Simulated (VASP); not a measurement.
Crystal: TiRh.

```
Rh Ti
1.0
     3.11520    0.00000    0.00000
     0.00000    3.11520    0.00000
     0.00000    0.00000    3.11520
Rh Ti
1 1
Direct
  0.00000 0.00000 0.00000
  0.50000 0.50000 0.50000
```

The cell comes from a database or a generator and needn't be the stable form of this composition.

| Item | Value |
| --- | --- |
| Program | VASP 6.6.1 |
| Task | single point |
| Functional | PBEsol |
| Potentials or basis | VASP PAW PBE potentials, release 64 (Rh_pv, Ti_sv) |
| Cutoff | 520 eV |
| k mesh | 9 × 9 × 9 |
| Occupations | fermi-dirac, width 0.05 eV |
| Spin | no spin polarisation |

On this cell: pressure -8.0 GPa; largest force zero by symmetry; band gap on the k mesh none (metal or under the smearing width).

The same run follows on a disturbed copy (atoms moved at random, drawn with an rms of 0.05 Å):

```
CELL_PARAMETERS angstrom
3.11520 0.00000 0.00000
0.00000 3.11520 0.00000
0.00000 0.00000 3.11520
ATOMIC_POSITIONS crystal
Rh 0.99062 0.00905 0.01545
Ti 0.50750 0.49738 0.48607
```

Problem. What does the disturbed cell give?

Solution. The energy (extrapolated to zero smearing) moves by +11.1 meV/atom; pressure -7.3 GPa; largest force 0.401 eV/Å; band gap on the k mesh none (metal or under the smearing width).

Forces on the atoms (eV/Å):
```
Rh   0.190 -0.132 -0.328
Ti  -0.190  0.132  0.328
```

Stress tensor (GPa, compression positive):
```
-7.22 -0.06 -0.15
-0.06 -7.10  0.11
-0.15  0.11 -7.71
```

Caveats: the PAW data sets were made with another functional, which shifts forces and pressure a little.

Run times: of two timed runs behind this (PBEsol single point; inputs of 2 atoms), the shorter took 12 s of wall time and the longer 92 s, on one MPI rank of Intel Xeon Platinum 8488C (Sapphire Rapids). Launch command: `mpirun -np 1 vasp_std > vasp.out`. The hosts were shared, so the times are rough.
